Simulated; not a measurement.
**SCF questions for MnS**

MnS is taken as an experimental structure (space group Fm-3m), 2 atoms in the cell. The computed pressure is over 10 GPa in size, so the cell is far from the computed equilibrium volume. Source: COD entry 1011351; the sample's temperature and pressure aren't taken into account, and it need not be the stable phase.

```
CELL_PARAMETERS angstrom
0.00000 2.62000 2.62000
2.62000 0.00000 2.62000
2.62000 2.62000 0.00000
ATOMIC_POSITIONS crystal
Mn 0.00000 0.00000 0.00000
S 0.50000 0.50000 0.50000
```

Atoms are numbered from 1 in the order listed.

The calculation used DFT, PBE, PAW, plane waves, scalar-relativistic.

| Item | Value |
| --- | --- |
| Plane-wave cutoff | 420 eV |
| k-point mesh | 7×7×7 (Γ-centred) |
| Occupations | Fermi–Dirac smearing, 0.05 eV |
| Valence electrons | 21 |
| Spin | off |

The starting density is a sum of atomic densities corrected by a trained network, so it is already close to self-consistency.

Spin is off, though the compound may be magnetic.

Default run: converged in 6 iterations, with no gap on the k-mesh. The search for lower states is off, and runs that name a mixer don't switch to direct minimisation.

(1) Change to Broyden, β 0.7, history 3, no preconditioner (limit 80 iterations). Does it converge, and to what?

(2) Change to Broyden, β 0.5, history 2, no preconditioner (limit 80 iterations). Does it converge, and to what?

(3) Change to Anderson, β 3.0, history 8 (limit 80 iterations). Does it converge, and to what?

(4) Change to MSR1 mixing, preconditioner none (limit 80 iterations). Does it converge, and to what?

(5) Outcome with linear mixing, β 1.0, Kerker (limit 80 iterations)?

## Answers

(1) Converged in 6 iterations: the same free energy.

(2) Converged in 6 iterations: the same free energy.

(3) Input refused. invalid value for `scf.mixing.beta`: must be finite and in (0, 1]; got 3

(4) Converged in 6 iterations: the same free energy.

(5) Not converged after 80 iterations. The run falls into a cycle of 2 steps and the residual stays around 1e+03 eV: the energy estimate swings by 4 eV, as each step overshoots and the next one undoes it.

Timing: 5 of the runs behind this (inputs of 2 atoms; 1 unconverged or failed) lasted 0.56 to 13 s of wall time each (median 0.56 s), on 2 threads of Arm Neoverse V1. Launch command: `dft run input.yaml --threads 2 --pin off --max-ram 5120MiB --backend cpu --events-out ev --progress --plain --runs-dir out`. The hosts were shared, and the program was a development build.
